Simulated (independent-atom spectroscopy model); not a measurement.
## Electron backscattering and penetration of InAgO₂

Material: InAgO₂, density 7.228 g/cm³ (from a cell in the Crystallography Open Database). Simulated by single-scattering Monte Carlo in a thick homogeneous target (6000 tracks per energy, so values carry statistical noise): Dirac partial-wave elastic cross sections of free atoms and continuous slowing down by the Joy-Luo formula, without straggling or secondary electrons. Tracks are followed down to 3 % of the beam energy or 100 eV, whichever is larger.

Beam tilt 60° from the normal.

```
beam (keV)  backscatter coefficient  mean exit energy / beam energy  depth holding 99 % of tracks (nm)  median deposition depth (nm)  radius holding 90 % of exits (nm)
         3                     0.50                            0.75                                 60                            14                                 37
         5                     0.53                            0.76                                130                            31                                 78
        10                     0.52                            0.79                                380                            97                                220
```

Run: 0.44 s of CPU time on 1 thread of Intel(R) Xeon(R) Processor @ 2.60GHz (shared host), peak memory 0.87 GiB.
